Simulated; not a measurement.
**SnO: spectra, masses and deformation potentials**

What do the bands imply for light and for carriers? Levels are solved on a fine mesh after the ground state. Runs: cell and atoms relaxed (PAW); reference run (PAW); unstrained (PAW); all lengths changed by -0.5 % (PAW); all lengths changed by +0.5 % (PAW); z strained by -0.5 %, x and y held (PAW); z strained by +0.5 %, x and y held (PAW); equal xy, yz and zx engineering shears of -0.5 % (PAW); equal xy, yz and zx engineering shears of +0.5 % (PAW).

Computed with an electronic-structure code (DFT r²SCAN, frozen-core PAW, scalar-relativistic unless said, unless a step's input says otherwise).

**What is known from experiment.**

The phase meant is tetragonal SnO (α-PbO type, P4/nmm). In ¹¹⁹Sn Mössbauer spectra of a reference powder, the major doublet has a quadrupole splitting of 1.38 ± 0.01 mm/s, stable from 20 to 300 K, and an isomer shift relative to BaSnO₃ that rises on cooling to 2.85 ± 0.01 mm/s at 20 K [1].

Resistivity of polycrystalline powder places the insulator–metal transition near 6 GPa, or near 5 GPa in the same paper's phase diagram [5]; earlier infrared and x-ray work quoted there gives about 5 GPa at room temperature, without structural change [5]. The superconducting onset is 1.3 K at 5.8 GPa and 1.7 K at 7.9 GPa, where zero resistivity is reached at 0.8 K [5]. By the criterion of a 10% resistivity drop, Tc peaks at 1.4 K at 9.3 GPa and falls to about 0.4 K at 16.2 GPa [5].

Tauc plots give an indirect gap of 0.68 eV from photoconductance of an ALD-grown transistor channel containing minority SnO₂, and a direct gap of 2.9 eV from absorption of an ALD film [6]. The exponent printed for the direct plot is that of an indirect gap, but the result lies near the usual direct gap of about 2.7 eV.

Unintentionally doped (001) MBE films have in-plane Seebeck coefficients at room temperature of 480 ± 45 and 523 ± 7 μV/K on YSZ(001), and 616 ± 26 μV/K for a textured film on Al₂O₃(0001), at Hall hole densities of 2.5, 3.8 and 4.8 × 10¹⁸ cm⁻³ respectively [2]. This rise with hole density is the reverse of simple single-band behaviour, so the films do not form a plain doping series.

A sputtered film annealed in air shows Raman peaks at 112.1 and 211 cm⁻¹, assigned to A1g and B1g respectively [4]; the positions are as usual, but the accepted labels are the reverse.

In mixed-valence films under copper oxide, the fitted Sn²⁺ 4d5/2 and 4d3/2 levels lie at 25.6 and 26.7 eV [4]. A calculation without spin-orbit coupling gives a single 4d level, to be compared with their weighted mean, about 0.4 eV deeper than 4d5/2.

Least secure are two XPS features of a mixed SnO₂/SnO powder: an O 1s component at 530.1 eV, which overlaps strongly with that of SnO₂, and a valence-band shoulder near 2.8 eV, attributed to Sn 5s-derived states of SnO by comparison with a summed spectrum [3].

Sources

[1] "Debye Temperature Evaluation for Secondary Battery Cathode of α-SnxFe1−xOOH Nanoparticles Derived from the 57Fe- and 119Sn-Mössbauer Spectra" (2024, doi:10.3390/ijms25052488)
[2] "Plasma-assisted molecular beam epitaxy of SnO(001) films: Metastability, hole transport properties, Seebeck coefficient, and effective hole mass" (2020, arXiv:2007.13448)
[3] "Structural and electronic phase evolution of Tin dioxide" (2016, arXiv:1606.08137)
[4] "Low Temperature Processed Complementary Metal Oxide Semiconductor (CMOS) Device by Oxidation Effect from Capping Layer" (2015, doi:10.1038/srep09617)
[5] "Superconductivity in SnO: a Nonmagnetic Analog to Fe-based Superconductors?" (2010, arXiv:1009.3787)
[6] "Defect density of states of tin oxide and copper oxide p-type thin-film transistors" (2024, arXiv:2412.09533)

The runs below aren't set against these values.

**1. The structure to begin with**

The structure is tetragonal, space group P4/nmm (No. 129). The conventional cell has a = 3.799 Å, b = 3.799 Å, c = 4.841 Å, α = 90.00°, β = 90.00°, γ = 90.00°. Around Sn (site symmetry 4mm) lie 4 O at 2.22 Å. Around O (site symmetry -4m2) lie 4 Sn at 2.22 Å.

Structure file:

```xyz
4
Lattice="3.7986 0.0000 0.0000 0.0000 3.7986 0.0000 0.0000 0.0000 4.8408" Properties=species:S:1:pos:R:3 pbc="T T T"
Sn    1.8993    0.0000    1.1468
Sn    0.0000    1.8993    3.6940
O     0.0000    0.0000    0.0000
O     1.8993    1.8993    0.0000
```

Cartesian axes are those of the input's lattice vectors. The structure goes back to a database entry.

**2. Cell and atoms relaxed, PAW**

input.yaml

```yaml
crystal:
  lattice:
    - [3.7986, 0.0, 0.0]
    - [0.0, 3.7986, 0.0]
    - [0.0, 0.0, 4.8408]
  atoms:
    - { symbol: Sn, position: [0.5, 0.0, 0.2369] }
    - { symbol: Sn, position: [0.0, 0.5, 0.7631] }
    - { symbol: O, position: [0.0, 0.0, 0.0] }
    - { symbol: O, position: [0.5, 0.5, 0.0] }
kpoints:
  mp_grid: { grid: [10, 10, 8] }
scf:
  occupations: { method: fermi_dirac, width: 0.1 }
hamiltonian:
  xc: r2scan
  pseudopotentials: { kind: paw }
relax:
  f_tol: 0.002
  max_steps: 80
  cell: {}
output:
  forces: true
  stress: true
  write_density: true
  write_potential: true
  elf: true
  volumetric_format: npy
```

Launch:

```bash
dft run input.yaml --threads 2 --pin off --max-ram 6144MiB --backend cpu --events-out ev --progress --plain --runs-dir out
```

The program printed, shortened:

```text
[...]
Pseudopotentials: kind: paw
Pseudopotential: Sn, paw, valence charge 14, recommended cutoff 500 eV (meta_gga), Sn.paw
Pseudopotential: O, paw, valence charge 6, recommended cutoff 500 eV (meta_gga), O.paw
Functional definition: r2SCAN
[...]
Crystal: 4 atoms, lattice volume = 69.850 Å³
Basis set: ecut = 500 eV, 1769 PW (Γ), exchange–correlation on 120×120×144 points (64 copies of the dense FFT grid, shifted against one another)
Bands: 24, of which v1, the nominal top of the filled ones, is band 20 counted from 1 (19 counted from 0)
Symmetry: 16 space group operations
Space group: P4/nmm (ITA 129), of the structure as read, at distance tolerance 4.1e-5 Å
k-points: 105 of 800
[...]
relax step   3: F+E_penalty+E_count = -13214.69180767 eV  Δ(F+E_penalty+E_count) = -1.149e-3 eV  max|allowed force component| = 6.129e-2 eV/Å  Δτ_max = 0.0107 Å  P = -0.360 GPa  Ω = 71.462 Å³  energy of the carried Pulay correction = -4.475e-4 eV  (5 SCF iters, dr2 threshold 4.00e-7 eV, accepted)
[...]
relax step   4: F+E_penalty+E_count = -13214.69222166 eV  Δ(F+E_penalty+E_count) = -4.140e-4 eV  max|allowed force component| = 3.439e-3 eV/Å  Δτ_max = 0.0027 Å  P = -0.042 GPa  Ω = 71.387 Å³  energy of the carried Pulay correction = -4.270e-4 eV  (5 SCF iters, dr2 threshold 4.00e-7 eV, accepted)
[...]
SCF iter   1: F=—  HF=-13214.692212 eV  |F-HF|=—  |Δ(HF+E_count)|=         —  Δρ=9.61e-5  dr2=5.37e-6  dr2_τ=3.58e-5  ethr=1.36e-8  ⟨swp⟩=3.0  Hψ=14694  notcnv=0
[...]
```

**3. More of the same log: cell and atoms relaxed by PAW**

The log, continued, shortened:

```text
SCF iter   2: F=—  HF=-13214.692246 eV  |F-HF|=—  |Δ(HF+E_count)|=   3.47e-5  Δρ=5.38e-5  dr2=1.71e-6  dr2_τ=5.60e-8  ethr=1.34e-8  ⟨swp⟩=2.1  Hψ=4606  notcnv=0
[...]
  cell:  # Å, volume = 71.4896 Å³
    - [3.8073342861408803, 4.44101904514148e-35, 0.0]
    - [4.44101904514148e-35, 3.8073342861408803, 0.0]
    - [0.0, 0.0, 4.931744965203274]
  atoms:
    - { symbol: Sn, position: [0.5, -7.1793473751058445e-37, 0.23265808688137238] }
    - { symbol: Sn, position: [7.030809153551933e-36, 0.5, 0.7673419131186278] }
    - { symbol: O, position: [-5.44640145697685e-36, -4.208582944027566e-37, -1.9892682453181665e-35] }
    - { symbol: O, position: [0.5, 0.5, 5.967804735954499e-35] }
```

Run time: 53 s. Hardware: 2 threads of Intel Xeon Platinum 8375C at 2.90GHz (Ice Lake), shared host; peak memory 0.7 GiB.

Relaxation path:

```
step  energy from step 1 (eV/cell)  largest force component (eV/Å)  pressure (GPa)  volume (Å³)
   1                        0.0000                          0.0078            0.66        69.85
   2                       -0.0009                          0.1414            0.19        71.56
   3                       -0.0021                          0.0613           -0.36        71.46
   4                       -0.0025                          0.0034           -0.04        71.39
   5                       -0.0025                          0.0028            0.00        71.42
   6                       -0.0025                          0.0001            0.00        71.49
   7                       -0.0030                          0.0000            0.00        71.49
```

Step 1 is the start. Step 7 repeats the geometry before on a plane-wave basis chosen anew for that cell, so the energy can jump there without any move; the table keeps such jumps.

| input's cell | before | after | change |
| --- | --- | --- | --- |
| a (Å) | 3.799 | 3.807 | +0.2 % |
| b (Å) | 3.799 | 3.807 | +0.2 % |
| c (Å) | 4.841 | 4.932 | +1.9 % |
| volume (Å³/atom) | 17.46 | 17.87 | +2.3 % |

The largest move, 0.02 Å, apart from the change of the cell, is shared by several atoms, Sn2 among them.

**4. Reference run, fine mesh, PAW**

input.yaml

```yaml
crystal:
  lattice:
    - [3.80733428614, 0.0, 0.0]
    - [0.0, 3.80733428614, 0.0]
    - [0.0, 0.0, 4.9317449652]
  atoms:
    - { symbol: Sn, position: [0.5, 0.0, 0.232658086881] }
    - { symbol: Sn, position: [0.0, 0.5, 0.767341913119] }
    - { symbol: O, position: [0.0, 0.0, 0.0] }
    - { symbol: O, position: [0.5, 0.5, 0.0] }
kpoints:
  mp_grid: { grid: [10, 10, 8] }
scf:
  occupations: { method: fixed }
hamiltonian:
  xc: r2scan
  pseudopotentials: { kind: paw }
output:
  forces: true
  stress: true
  eigenvalues: true
  eigenstates:
    nscf_kmesh: { grid: [10, 10, 8] }
    de_dk: true
    e_range: [-9, 10.35208858079]
  optics:
    e_range: [0, 25]
    de: 0.2
    sigma: 0.25
    bands: { spectra_wanted_up_to: 25 }
    nscf_kmesh: { grid: [10, 10, 8] }
checkpoint:
  write: ck
  write_wavefunctions: false
```

Launch:

```bash
dft run input.yaml --threads 2 --pin off --max-ram 6144MiB --backend cpu --events-out ev --progress --plain --runs-dir out
```

The program printed:

```text
Engine: dft
[... 4 set-up lines as earlier in the session ...]
  parameter k0 = 0.174
  parameter k1 = 0.065
  parameter a1 = 4.9479
  exchange = r2scan_x(k0 = k0, k1 = k1, a1 = a1)
  correlation = r2scan_c
Crystal: 4 atoms, lattice volume = 71.490 Å³
Basis set: ecut = 500 eV, 1817 PW (Γ), exchange–correlation on 120×120×144 points (64 copies of the dense FFT grid, shifted against one another)
Bands: 24, of which v1, the nominal top of the filled ones, is band 20 counted from 1 (19 counted from 0)
[... 1 set-up line as earlier in the session ...]
Space group: P4/nmm (ITA 129), of the structure as read, at distance tolerance 4.2e-5 Å
k-points: 105 of 800
Non-local potential: Sn, projectors of the file, l = 0: 2, l = 1: 2, l = 2: 2, l = 3: 2
Non-local potential: O, projectors of the file, l = 0: 2, l = 1: 2, l = 2: 1
PAW form: soft (Blöchl's): semilocal exchange-correlation on the pseudo side does not see the compensation charge
PAW frozen core: Sn, regenerated for the run's functional (the file was generated under x = pbe(κ = 0.804, μ = 0.2195149727645171), c = pbe(β = 0.06672455060314922))
PAW frozen core: O, regenerated for the run's functional (the file was generated under x = pbe(κ = 0.804, μ = 0.2195149727645171), c = pbe(β = 0.06672455060314922))
PAW one-centre angular grid: Sn, 590 points (default); XC on 249 of its mesh's 2787 points in the sphere
PAW one-centre angular grid: O, 302 points (default); XC on 160 Gauss nodes
Initial density: superposition of atomic densities (neutral atoms: chi_scale 0, normalization atom), corrected by the library's trained network
Initial wavefunctions: pseudopotential atomic-orbital guess
Functional: x = r2scan, c = r2scan; τ floored in thin density (d = 2e-4 eV/Å³)
SCF iter   1: F=—  HF=-13214.612842 eV  |F-HF|=—  |Δ(HF+E_count)|=         —  Δρ=8.14e-3  dr2=4.21e-2  dr2_τ=1.15e-1  ethr=1.77e-3  ⟨swp⟩=5.0  Hψ=9903  notcnv=0  defer=195
preconditioner: auto → Resta (q_TF=auto, 2.477 Å⁻¹)  ε∞=3.1  [insulator: Δε(μ)=0.338 eV  Ē_g=19.074 eV  n_scr=18 (ndim 8)  ℏωp=27.8 eV  f_vac=0.023  ε∞_Penn≈3.1]
SCF iter   2: F=—  HF=-13214.691641 eV  |F-HF|=—  |Δ(HF+E_count)|=   7.88e-2  Δρ=4.91e-3  dr2=9.99e-3  dr2_τ=8.32e-4  ethr=1.05e-4  ⟨swp⟩=2.1  Hψ=4639  notcnv=0  defer=204
SCF iter   3: F=—  HF=-13214.692121 eV  |F-HF|=—  |Δ(HF+E_count)|=   4.81e-4  Δρ=1.10e-3  dr2=7.16e-4  dr2_τ=9.55e-5  ethr=2.50e-5  ⟨swp⟩=3.0  Hψ=4723  notcnv=0  defer=206
SCF iter   4: F=—  HF=-13214.692247 eV  |F-HF|=—  |Δ(HF+E_count)|=   1.26e-4  Δρ=2.81e-4  dr2=5.35e-5  dr2_τ=4.17e-6  ethr=1.79e-6  ⟨swp⟩=2.0  Hψ=3699  notcnv=0  defer=206
SCF iter   5: F=—  HF=-13214.692259 eV  |F-HF|=—  |Δ(HF+E_count)|=   1.12e-5  Δρ=1.25e-4  dr2=1.16e-5  dr2_τ=7.22e-7  ethr=1.34e-7  ⟨swp⟩=2.0  Hψ=3408  notcnv=0  defer=11
SCF iter   6: F=—  HF=-13214.692258 eV  |F-HF|=—  |Δ(HF+E_count)|=   5.31e-7  Δρ=2.63e-5  dr2=5.14e-7  dr2_τ=2.04e-8  ethr=2.90e-8  ⟨swp⟩=2.0  Hψ=3408  notcnv=0
SCF iter   7: F=—  HF=-13214.692259 eV  |F-HF|=—  |Δ(HF+E_count)|=   1.20e-6  Δρ=6.76e-6  dr2=3.19e-8  dr2_τ=1.14e-9  ethr=1.29e-9  ⟨swp⟩=2.0  Hψ=4505  notcnv=0
SCF iter   8: F=—  HF=-13214.692259 eV  |F-HF|=—  |Δ(HF+E_count)|=   3.07e-8  Δρ=1.48e-6  dr2=1.96e-9  dr2_τ=9.40e-11  ethr=7.98e-11  ⟨swp⟩=2.0  Hψ=3360  notcnv=0
SCF iter   9: F=—  HF=-13214.692259 eV  |F-HF|=—  |Δ(HF+E_count)|=  2.75e-10  Δρ=2.28e-7  dr2=3.75e-11  dr2_τ=3.00e-12  ethr=4.90e-12  ⟨swp⟩=2.0  Hψ=3361  notcnv=0
SCF iter  10: F=-13214.692259 eV  HF=-13214.692259 eV  |F-HF|=3.64e-12  |Δ(HF+E_count)|=  2.36e-11  Δρ=5.37e-8  dr2=2.47e-12  dr2_τ=5.71e-14  ethr=1.00e-12  ⟨swp⟩=7.8  Hψ=13403  notcnv=0
SCF 1 converged in 10 iterations: F = -13214.692259 eV  dr2 = 2.47e-12
NSCF: frozen V_eff on 105 k-points
Optics k sum: 0 of 105 k-points
[...]
NSCF: frozen V_eff on 105 k-points
output.optics: what the bands over the 69 summed would add to eps1, eps2 and the energy-loss function is held between a lower and an upper bound (6 Lanczos steps). eps1, eps2 and their loss function (loss_summed_bands) are given on every row as the summed bands alone make them. Along an axis, on a row where the two bounds hold the loss function to about 1 % of the greater of itself and 0.5 % of |1/eps|, its cell (loss_completed) is given, with the completed eps1 and eps2 that it is formed of (a cell that is left empty reads nan in the table and null in the record). The two bounds hold it so along every axis on all 126 rows up to 25.000 eV. The run works to bound the rows up to 25.000 eV and no higher ones: a peak of the loss function over that energy may be left empty with no warning. To have the run work for it, set output.optics.bands.spectra_wanted_up_to to a higher energy. perfect_screening_sum, loss_f_sum_n_eff and, beside carriers, perfect_screening_limit are those of loss_summed_bands: over the bounded function the two sums would run over rows that are not all bounded, and lack what the bands left out lay past the top of the energy grid. Bounded is said of the bands left out alone, which are those that the basis at basis.ecutwfc holds: it says nothing of that cutoff, of the k-point mesh, of what the sum inside its cells errs by (eps2_relative_error), of the factors of all_electron_strengths, nor of how far the SCF is converged. The bands left out are taken at the k-points, and what their mean over the points' cells stands off that by is in neither bound: the run's estimate of it, which the test of a row counts in, is 0.03 % of |eps| at the most among the values given; where the mean stood off by over 0.5 % the points' spread read 0.1 to 3 times that
SCF converged after 10 iterations
Free energy (F): -13214.692259 eV
Harris-Foulkes:  -13214.692259 eV  (|F-HF|=3.64e-12)
Internal energy: -13214.692259 eV  (E = F + TS)
E sigma→0 (E₀):  -13214.692259 eV
Fermi energy:    9.673128 eV
--- Per-component energies (eV) ---
  E_band       = -223.898447
  E_kinetic    = 726.028693
  E_local      = -2762.103392  (includes V_loc(G=0)·N_el)
  E_nonlocal   = 29.984198
  E_hartree    = 1488.858276
  E_xc         = -896.593406
  E_vxc        = -420.016985  (∫ρ·V_xc dr)
  E_paw        = -8638.965503  (= ΣΔE_a)
  E_vpaw       = -801.889944  (= ΣTr[D̂ρ^β])
  E_aug_tail   = 0.001973  (compensation charges beyond the density's cutoff)
  E_vtau       = 26.380434  (kinetic-family band-sum trace: ∫τ·v_τ [+ j·A + Jᵃ·Aᵃ] dr)
  E_ewald      = -3163.309856
  E_core_change = 1.406758  (= ΣΔE_core)
  E_smearing   = -0.000000  (= −TS)
  E_closure    = -0.000000  (closes the sum)
  Σ components = -13214.692259   (vs F -13214.692259, Δ=0.00e0)
--- Forces (eV/Å), atoms counted from 1 ---
  atom   1  Sn     0.00000000     0.00000000    -0.00585164
  atom   2  Sn     0.00000000     0.00000000     0.00585164
  atom   3  O      0.00000000     0.00000000     0.00000000
  atom   4  O      0.00000000     0.00000000    -0.00000000
  max |Σ_I F_I| component: 0.00e0 eV/Å
--- Stress (GPa, compression-positive) ---
        0.021823       0.000000       0.000000
        0.000000       0.021823       0.000000
        0.000000       0.000000       0.010639
  P = ⅓ Tr σ = 0.0181 GPa (0.181 kbar)
--- Band table (eV; the first three rows and the last of 105) ---
  k-point 0: bands = ["-13.3027", "-12.7563", "-12.7403", "-12.7403", "-12.7111", "-12.6802", "-12.6597", "-12.6591", "-12.6161", "-12.6161", "-11.8510", "-9.1632", "1.6632", "2.8231", "2.9980", "2.9980", "5.8147", "6.1203", "6.1203", "9.6731", "12.0515", "14.0957", "14.6815", "14.6815"]
  k-point 1: bands = ["-13.3008", "-12.7582", "-12.7369", "-12.7369", "-12.7096", "-12.6805", "-12.6607", "-12.6598", "-12.6198", "-12.6198", "-11.8463", "-9.1633", "1.2555", "3.0114", "3.0114", "3.3949", "5.8068", "6.1184", "6.1184", "9.4996", "11.8665", "14.1700", "14.1700", "14.1984"]
  k-point 2: bands = ["-13.2962", "-12.7630", "-12.7278", "-12.7278", "-12.7055", "-12.6812", "-12.6648", "-12.6603", "-12.6298", "-12.6298", "-11.8350", "-9.1633", "0.7174", "3.0443", "3.0443", "4.4182", "5.7880", "6.1136", "6.1136", "8.9204", "11.6625", "13.5328", "13.5328", "14.0960"]
  k-point 104: bands = ["-13.2062", "-13.2062", "-12.7222", "-12.7222", "-12.6901", "-12.6901", "-12.6445", "-12.6445", "-12.6079", "-12.6079", "-10.0495", "-10.0495", "0.3475", "0.3475", "3.7616", "3.7616", "6.7937", "6.7937", "6.8760", "6.8760", "12.2287", "12.2287", "13.8922", "13.8922"]
--- Fermi surface from the table of eigenstates not read: on its mesh, or on one of the eight of every second point, the electrons fill whole bands (an insulator's do; a metal wants a denser output.eigenstates.nscf_kmesh) ---
```

It took 72 s on 2 threads of Intel Xeon Platinum 8375C at 2.90GHz (Ice Lake), shared host; peak memory 1.7 GiB.

Dielectric function (mesh 10×10×8, lines of 0.25 eV; smoothed further over energy, so single values depart from the program's file; independent particles, no excitons); n, R and the loss function are for light polarised along x:

```
E (eV)  Re εxx  Im εxx  Re εzz  Im εzz     n      R   loss
   1.0    7.88    0.00    6.57    0.00  2.81  0.225  0.000
   2.0    9.74    0.01    7.81    0.03  3.12  0.265  0.000
   3.0   14.85    7.18    9.42    3.38  3.96  0.377  0.026
   4.0    2.34    8.90    9.71    6.36  2.40  0.360  0.105
   5.0    1.27    8.67    2.90   12.27  2.24  0.371  0.113
   6.0   -0.44    4.51   -0.27    4.01  1.43  0.318  0.220
   7.0    0.64    2.85    2.45    4.84  1.34  0.190  0.334
   8.0    1.06    2.95   -1.35    2.84  1.45  0.176  0.300
   9.0    0.31    3.85   -0.02    2.05  1.45  0.254  0.258
  10.0   -0.06    2.49    0.51    2.09  1.10  0.225  0.401
  11.0   -0.35    2.54    0.72    2.01  1.05  0.258  0.387
  12.0   -0.84    1.61   -0.16    2.61  0.70  0.336  0.490
  13.0   -0.10    1.05   -0.30    1.43  0.69  0.196  0.943
  14.0    0.37    0.67    0.23    0.84  0.75  0.079  1.141
  15.0    0.72    0.83    0.41    1.42  0.95  0.048  0.688
  16.0    0.93    1.03    0.16    0.53  1.08  0.052  0.533
  17.0    0.09    1.39    0.49    0.79  0.86  0.163  0.715
  18.0    0.24    0.76    0.43    0.61  0.72  0.110  1.190
  19.0    0.58    0.76    0.60    0.41  0.88  0.054  0.831
  20.0    0.45    0.60    0.78    0.37  0.77  0.061  1.077
  21.0    0.51    0.51    0.91    0.51  0.78  0.047  0.984
  22.0    0.52    0.48    0.80    0.62  0.78  0.042  0.950
  23.0    0.64    0.31    0.85    0.41  0.82  0.020  0.611
  24.0    0.79    0.31    0.92    0.44  0.90  0.010  0.428
  25.0    0.78    0.35    0.87    0.47  0.91  0.013  0.480
```

On the fine mesh the gap is 0.352 eV and the least direct gap 2.367 eV.

[end of part 1 of 2]
